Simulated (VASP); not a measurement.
# RbNiBr3 (P6_3/mmc) in VASP: further runs

The runs below take RbNiBr3 through single point, with PBE.

Program: VASP 6.6.1. These are calculated values, not measurements. Logs are shortened: lines on timing, memory, paths and dates and some standing lists are left out, and cuts for length are marked.

**1. The crystal as given**

The structure is hexagonal, space group P6_3/mmc (No. 194). Conventional cell: a = 7.268 Å, b = 7.268 Å, c = 6.208 Å, α = 90.00°, β = 90.00°, γ = 120.00°. Rb (site symmetry -6m2) has 12 Br at 3.64 to 3.82 Å as nearest neighbours. Br (site symmetry mm2) has 2 Ni at 2.51 Å as nearest neighbours. Around Ni (site symmetry -3m) lie 6 Br at 2.51 Å.

**2. Single point, PBE, collinear spin, ferromagnetic start**

File INCAR:

```
  PREC = Accurate
  ENCUT = 520
  EDIFF = 1E-6
  ISMEAR = 0
  SIGMA = 0.02
  LREAL = F
  LASPH = T
  NELM = 100
  ALGO = Normal
  ISIF = 2
  LWAVE = F
  LCHARG = F
  ISPIN = 2
  MAGMOM = 0 0 0 0 0 0 0 0 1 1
  LORBIT = 11
  LMAXMIX = 4
  GGA = PE
```

File KPOINTS:

```
regular mesh
0
Gamma
  4 4 5
```

File POSCAR:

```
RbNiBr3
7.268
    1.000000000000      0.000000000000      0.000000000000
   -0.500000000000      0.866025403784      0.000000000000
    0.000000000000      0.000000000000      0.854155200881
Rb Br Ni
2 6 2
Direct
    0.6666666667      0.3333333333      0.2500000000
    0.3333333333      0.6666666667      0.7500000000
    0.8430000000      0.6860000000      0.7500000000
    0.6860000000      0.8430000000      0.2500000000
    0.8430000000      0.1570000000      0.7500000000
    0.1570000000      0.3140000000      0.2500000000
    0.3140000000      0.1570000000      0.7500000000
    0.1570000000      0.8430000000      0.2500000000
    0.0000000000      0.0000000000      0.5000000000
    0.0000000000      0.0000000000      0.0000000000
```

Potentials or basis: VASP PAW PBE potentials, release 64 (Rb_sv, Br, Ni).

The run is started by

```bash
$ cat potpaw_PBE.64/Rb_sv/POTCAR potpaw_PBE.64/Br/POTCAR potpaw_PBE.64/Ni/POTCAR > POTCAR
$ mpirun -np 1 vasp_std > vasp.out
```

OUTCAR:

```text
PREC = Accurate
   ENCUT = 520
   EDIFF = 1E-6
   ISMEAR = 0
   LREAL = F
   LASPH = T
   NELM = 100
   ISIF = 2
   ISPIN = 2
   LORBIT = 11
   GGA = PE

 ion  position               nearest neighbor table
   1  0.667  0.333  0.250-   4 3.64   6 3.64   8 3.64   8 3.64   4 3.64   6 3.64   5 3.82   5 3.82
                             3 3.82   3 3.82   7 3.82   7 3.82   2 5.22   2 5.22   2 5.22   2 5.22
   2  0.333  0.667  0.750-   7 3.64   3 3.64   5 3.64   5 3.64   7 3.64   3 3.64   8 3.82   8 3.82
                             6 3.82   6 3.82   4 3.82   4 3.82   1 5.22   1 5.22   1 5.22   1 5.22
   3  0.843  0.686  0.750-   9 2.51  10 2.51   2 3.64   2 3.64   1 3.82   1 3.82
   4  0.686  0.843  0.250-   9 2.51  10 2.51   1 3.64   1 3.64   2 3.82   2 3.82
   5  0.843  0.157  0.750-   9 2.51  10 2.51   2 3.64   2 3.64   1 3.82   1 3.82
   6  0.157  0.314  0.250-   9 2.51  10 2.51   1 3.64   1 3.64   2 3.82   2 3.82
   7  0.314  0.157  0.750-   9 2.51  10 2.51   2 3.64   2 3.64   1 3.82   1 3.82
   8  0.157  0.843  0.250-   9 2.51  10 2.51   1 3.64   1 3.64   2 3.82   2 3.82
   9  0.000  0.000  0.500-   3 2.51   6 2.51   5 2.51   8 2.51   7 2.51   4 2.51
  10  0.000  0.000  0.000-   3 2.51   6 2.51   5 2.51   8 2.51   7 2.51   4 2.51

  LATTYP: Found a hexagonal cell.
 ALAT       =     7.2680000000
 C/A-ratio  =     0.8541552009

  Lattice vectors:

 A1 = (   7.2680000000,   0.0000000000,   0.0000000000)
 A2 = (  -3.6340000000,   6.2942726347,   0.0000000000)
 A3 = (   0.0000000000,   0.0000000000,   6.2080000000)

Analysis of symmetry for initial positions (statically):
=====================================================================
 Subroutine PRICEL returns:
 Original cell was already a primitive cell.

 Routine SETGRP: Setting up the symmetry group for a
 hexagonal supercell.

 Subroutine GETGRP returns: Found 24 space group operations
 (whereof 12 operations were pure point group operations)
 out of a pool of 24 trial point group operations.

The static configuration has the point symmetry D_3d.
 The point group associated with its full space group is D_6h.

Analysis of symmetry for dynamics (positions and initial velocities):
=====================================================================
 Subroutine PRICEL returns:
 Original cell was already a primitive cell.

 Routine SETGRP: Setting up the symmetry group for a
 hexagonal supercell.

 Subroutine GETGRP returns: Found 24 space group operations
 (whereof 12 operations were pure point group operations)
 out of a pool of 24 trial point group operations.

The dynamic configuration has the point symmetry D_3d.
 The point group associated with its full space group is D_6h.

Analysis of structural, dynamic, and magnetic symmetry:
=====================================================================
 Subroutine PRICEL returns:
 Original cell was already a primitive cell.

 Routine SETGRP: Setting up the symmetry group for a
 hexagonal supercell.

 Subroutine GETGRP returns: Found 24 space group operations
 (whereof 12 operations were pure point group operations)
 out of a pool of 24 trial point group operations.

The overall configuration has the point symmetry D_3d.
 The point group associated with its full space group is D_6h.

 Subroutine INISYM returns: Found 24 space group operations
 (whereof 12 operations are pure point group operations),
 and found     1 'primitive' translations

----------------------------------------------------------------------------------------

                                     Primitive cell

  volume of cell :     283.9960

  direct lattice vectors                    reciprocal lattice vectors
     7.268000000  0.000000000  0.000000000     0.137589433  0.079437296  0.000000000
    -3.634000000  6.294272635  0.000000000     0.000000000  0.158874593  0.000000000
     0.000000000  0.000000000  6.208000000     0.000000000  0.000000000  0.161082474

  length of vectors
     7.268000000  7.268000000  6.208000000     0.158874593  0.158874593  0.161082474

  position of ions in fractional coordinates (direct lattice)
     0.666666667  0.333333333  0.250000000
     0.333333333  0.666666667  0.750000000
     0.843000000  0.686000000  0.750000000
     0.686000000  0.843000000  0.250000000
     0.843000000  0.157000000  0.750000000
     0.157000000  0.314000000  0.250000000
[... 63 lines left out ...]
   ions per type =               2   6   2
   NGX,Y,Z   is equivalent  to a cutoff of  12.35, 12.35, 12.85 a.u.
   NGXF,Y,Z  is equivalent  to a cutoff of  24.70, 24.70, 25.71 a.u.
 SYSTEM =  unknown system
   PREC   = accura    normal or accurate (medium, high low for compatibility)
   ISTART =      0    job   : 0-new  1-cont  2-samecut
   ICHARG =      2    charge: 1-file 2-atom 10-const
   ISPIN  =      2    spin polarized calculation?
   LNONCOLLINEAR =      F non collinear calculations
   LSORBIT =      F    spin-orbit coupling
   LASPH  =      T    aspherical Exc in radial PAW
   ENCUT  =  520.0 eV  38.22 Ry    6.18 a.u.  13.51 13.51 11.54*2*pi/ulx,y,z
   NELM   =    100;   NELMIN=  2; NELMDL= -5     # of ELM steps
   EDIFF  = 0.1E-05   stopping-criterion for ELM
   LREAL  =      F    real-space projection
[... 7 lines left out ...]
   TEBEG  =    0.0;   TEEND  =   0.0 temperature during run
   PSTRESS=    0.0 pullay stress
   NELECT =      80.0000    total number of electrons
   NUPDOWN=      -1.0000    fix difference up-down
   EMIN   =  10.00;   EMAX   =-10.00  energy-range for DOS
   EFERMI =   0.00;   METHOD = LEGACY
   ISMEAR =     0;   SIGMA  =   0.02  broadening in eV -4-tet -1-fermi 0-gaus
   EFERMI_NEDOS =   21; number of points for ismear=-14 and -15
   IALGO  =     38    algorithm
   IMIX   =      4    mixing-type and parameters
     AMIX     =   0.40;   BMIX     =  1.00
     AMIX_MAG =   1.60;   BMIX_MAG =  1.00
  volume/ion in A,a.u.               =      28.40       191.65
  Fermi-wavevector in a.u.,A,eV,Ry     =   1.073167  2.027992 15.669667  1.151688
  Thomas-Fermi vector in A             =   2.208959
   LORBIT       =     11    0 simple, 1 ext, 2 COOP (PROOUT), +10 PAW based schemes
   GGA     = PE    functional components
   LHFCALC =     F    Hartree Fock is set to
   AEXX    =    0.0000 exact exchange contribution
   IVDW    =     0    specifies the selected vdW correction
   LEPSILON=     F    determine dielectric tensor
   LRPA    =     F    only Hartree local field effects (RPA)
 spin polarized calculation
 Gauss-broadening in eV      SIGMA  =   0.02
  energy-cutoff  :      520.00
  volume of cell :      284.00
 maximum number of plane-waves:      7673
   NGX = 27   NGY = 27   NGZ = 23

 number of electron      79.9999984 magnetization       3.9999389

 Free energy of the ion-electron system (eV)
  ---------------------------------------------------
  ext. energy  EPLUGINS =         0.00000000
  ---------------------------------------------------
  free energy    TOTEN  =       -32.00038964 eV

  energy without entropy =      -32.00038964  energy(sigma->0) =      -32.00038964

 E-fermi :   1.7477     XC(G=0):  -8.5140

 val. band max:        1.5740252160   @ k =   0.0000   0.0000   0.0000
 cond. band min:       2.2645970804   @ k =   0.5000   0.0000   0.4000
 fundamental gap:      0.6905718645
 Fermi energy:         1.7476538337

 spin component 1

 k-point     1 :       0.0000    0.0000    0.0000
  band No.  band energies     occupation
      1     -24.5752      1.00000
      2     -24.5720      1.00000
      3     -13.6261      1.00000
      4     -12.9804      1.00000
      5     -12.8631      1.00000
      6     -12.8631      1.00000
[... 613 lines left out ...]
     48       7.5869      0.00000
     49       7.9898      0.00000
 Fermi energy:         1.7476538337

 spin component 2

 k-point     1 :       0.0000    0.0000    0.0000
  band No.  band energies     occupation
      1     -24.5723      1.00000
      2     -24.5692      1.00000
      3     -13.4672      1.00000
      4     -12.8125      1.00000
      5     -12.6952      1.00000
      6     -12.6952      1.00000
[... 613 lines left out ...]
     48       7.6830      0.00000
     49       8.0735      0.00000

------------------------ aborting loop because EDIFF is reached ----------------------------------------

  FORCE on cell =-STRESS in cart. coord.  units (eV):
  Direction    XX          YY          ZZ          XY          YZ          ZX
  --------------------------------------------------------------------------------------
  -------------------------------------------------------------------------------------
  Total        4.0666717      4.0666717      3.6576128      0.0000000     -0.0000000      0.0000000
  in kB       22.9423299     22.9423299     20.6346035      0.0000000     -0.0000000      0.0000000
  external PRESSURE =      22.1730878 kB  Pullay stress =       0.0000000 kB

 VOLUME and BASIS-vectors are now :
 -----------------------------------------------------------------------------
  energy-cutoff  :      520.00
  volume of cell :      284.00
      direct lattice vectors                 reciprocal lattice vectors
     7.268000000  0.000000000  0.000000000     0.137589433  0.079437296  0.000000000
    -3.634000000  6.294272635  0.000000000     0.000000000  0.158874593  0.000000000
     0.000000000  0.000000000  6.208000000     0.000000000  0.000000000  0.161082474

 POSITION                                       TOTAL-FORCE (eV/Angst)
 -----------------------------------------------------------------------------------
      3.63400      2.09809      1.55200         0.000000      0.000000      0.000000
     -0.00000      4.19618      4.65600         0.000000      0.000000      0.000000
      3.63400      4.31787      4.65600        -0.000000     -0.363351     -0.000000
      1.92239      5.30607      1.55200        -0.314672     -0.181676     -0.000000
      5.55639      0.98820      4.65600        -0.314672      0.181676      0.000000
     -0.00000      1.97640      1.55200         0.000000      0.363351      0.000000
      1.71161      0.98820      4.65600         0.314672      0.181676      0.000000
     -1.92239      5.30607      1.55200         0.314672     -0.181676     -0.000000
      0.00000      0.00000      3.10400         0.000000      0.000000      0.000000
      0.00000      0.00000      0.00000         0.000000      0.000000      0.000000
 -----------------------------------------------------------------------------------
    total drift:                               -0.000001      0.000000     -0.000000

  FREE ENERGIE OF THE ION-ELECTRON SYSTEM (eV)
  ---------------------------------------------------
  free  energy   TOTEN  =       -32.0003896450 eV

  energy  without entropy=      -32.0003896450  energy(sigma->0) =      -32.00038964

 total charge

# of ion       s       p       d       tot
------------------------------------------
    1        1.936   5.351   0.016   7.303
    2        1.936   5.351   0.016   7.303
    3        1.612   3.254   0.020   4.887
    4        1.612   3.254   0.020   4.887
    5        1.612   3.254   0.020   4.887
    6        1.612   3.254   0.020   4.887
    7        1.612   3.254   0.020   4.887
    8        1.612   3.254   0.020   4.887
    9        0.332   0.360   8.246   8.938
   10        0.332   0.360   8.246   8.938
--------------------------------------------------
tot         14.207  30.948  16.646  61.800

 magnetization (x)

# of ion       s       p       d       tot
------------------------------------------
    1        0.000   0.001   0.001   0.003
    2        0.000   0.001   0.001   0.003
    3        0.010   0.142   0.002   0.154
    4        0.010   0.142   0.002   0.154
    5        0.010   0.142   0.002   0.154
    6        0.010   0.142   0.002   0.154
    7        0.010   0.142   0.002   0.154
    8        0.010   0.142   0.002   0.154
    9        0.000  -0.001   1.363   1.362
   10        0.000  -0.001   1.363   1.362
--------------------------------------------------
tot          0.060   0.853   2.737   3.650
```

Wall time 15 min (1 thread of Intel Xeon Platinum 8259CL at 2.50GHz (Skylake/Cascade Lake), shared host); peak memory 0.62 GiB.

Results:

* Free energy: -32.0004 eV
* Pressure: 2.2 GPa
* Largest force: 0.363 eV/Å
* Band gap on the k mesh: 0.69 eV, indirect (least direct gap 0.76 eV)
* Net moment: 4.00 μB per cell
* Site moments: Rb +0.00; Br +0.15; Ni +1.36 μB
* Valence electrons inside the program's atomic spheres: Rb 7.30; Br 4.89; Ni 8.94

Forces on the atoms (eV/Å):
```
Rb   0.000  0.000  0.000
Rb   0.000  0.000  0.000
Br   0.000 -0.363  0.000
Br  -0.315 -0.182  0.000
Br  -0.315  0.182  0.000
Br   0.000  0.363  0.000
Br   0.315  0.182  0.000
Br   0.315 -0.182  0.000
Ni   0.000  0.000  0.000
Ni   0.000  0.000  0.000
```

Caveat: an odd mesh through Γ misses points on the zone boundary, where band edges often lie.

**3. Single point, PBE, collinear spin, ferromagnetic start**

File run.py:

```python
from ase.calculators.vasp import Vasp
from ase.dft.bandgap import bandgap
from ase.spacegroup import crystal

atoms = crystal(
    ['Rb', 'Br', 'Ni'],
    basis=[[0.6666666667, 0.3333333333, 0.25], [0.843, 0.6860000001, 0.75], [0.0, 0.0, 0.5]],
    spacegroup=194,
    setting=1,
    cellpar=[7.268, 7.268, 6.208, 90.0, 90.0, 120.0],
    primitive_cell=True,
)
atoms.set_initial_magnetic_moments([0.0, 0.0, 0.0, 0.0, 0.0, 0.0, 0.0, 0.0, 1.0, 1.0])
calc = Vasp(
    directory='calc',
    xc='pbe',
    pp='PBE',
    setups='recommended',
    prec='Accurate',
    encut=520,
    ediff=1e-06,
    ismear=0,
    sigma=0.02,
    lreal=False,
    lasph=True,
    nelm=100,
    algo='Fast',
    isif=2,
    lwave=False,
    lcharg=False,
    ispin=2,
    lorbit=11,
    lmaxmix=4,
    kpts=[4, 4, 5],
    gamma=True,
    nbands=55,
)
atoms.calc = calc

print('energy (eV):', atoms.get_potential_energy())
print('free energy (eV):', atoms.get_potential_energy(force_consistent=True))
print('forces (eV/A):')
print(atoms.get_forces())
print('stress (eV/A^3, Voigt):', atoms.get_stress())
print('Fermi level (eV):', calc.get_fermi_level())
print('moment (muB):', atoms.get_magnetic_moment())
print('site moments (muB):', atoms.get_magnetic_moments())
gap, top, bottom = bandgap(calc)
print('band gap (eV):', gap, 'from (spin, k, band)', top, 'to', bottom)
```

Potentials or basis: VASP PAW PBE potentials, release 64 (Rb_sv, Br, Ni).

The run is started by

```bash
$ python run.py
```

It took 15 min on 1 thread of Intel Xeon Platinum 8259CL at 2.50GHz (Skylake/Cascade Lake), shared host; peak memory 0.63 GiB.

The run converged. Its results:

| Item | Value |
| --- | --- |
| Free energy | -32.0004 eV |
| Pressure | 2.2 GPa |
| Largest force | 0.364 eV/Å |
| Band gap on the k mesh | 0.69 eV, indirect (least direct gap 0.76 eV) |
| Net moment | 4.00 μB per cell |
| Site moments | Rb +0.00; Br +0.15; Ni +1.36 μB |
| Valence electrons inside the program's atomic spheres | Rb 7.30; Br 4.89; Ni 8.94 |

Forces on the atoms (eV/Å):
```
Rb   0.000  0.000  0.000
Rb   0.000  0.000  0.000
Br   0.000 -0.364  0.000
Br   0.315  0.182  0.000
Br  -0.315  0.182  0.000
Br   0.000  0.364  0.000
Br  -0.315 -0.182  0.000
Br   0.315 -0.182  0.000
Ni   0.000  0.000  0.000
Ni   0.000  0.000  0.000
```

Stress tensor (GPa, compression positive):
```
2.30 0.00 0.00
0.00 2.30 0.00
0.00 0.00 2.07
```

Levels at points of the mesh, in eV from the valence-band top:
Spin up:
```csv
k point,band 38,band 39,band 40,band 41,band 42,band 43,band 44,band 45,band 46,band 47
"(0.00, 0.00, 0.00)",-0.95,-0.63,-0.63,0.00,0.00,3.30,3.98,5.00,5.26,5.43
"(0.50, 0.00, 0.00)",-1.13,-0.75,-0.67,-0.55,-0.04,4.36,5.05,5.24,5.92,6.35
```
Spin down:
| k point | band 35 | band 36 | band 37 | band 38 | band 39 | band 40 | band 41 | band 42 |
| --- | --- | --- | --- | --- | --- | --- | --- | --- |
| (0.00, 0.00, 0.00) | -0.86 | -0.69 | -0.69 | -0.62 | 0.76 | 0.76 | 1.44 | 1.44 |
| (0.50, 0.00, 0.00) | -1.04 | -0.71 | -0.61 | -0.52 | 0.74 | 0.84 | 0.92 | 1.41 |

Caveat: an odd mesh through Γ misses points on the zone boundary, where band edges often lie. PBE gaps usually lie below the measured ones, often by a third to a half.
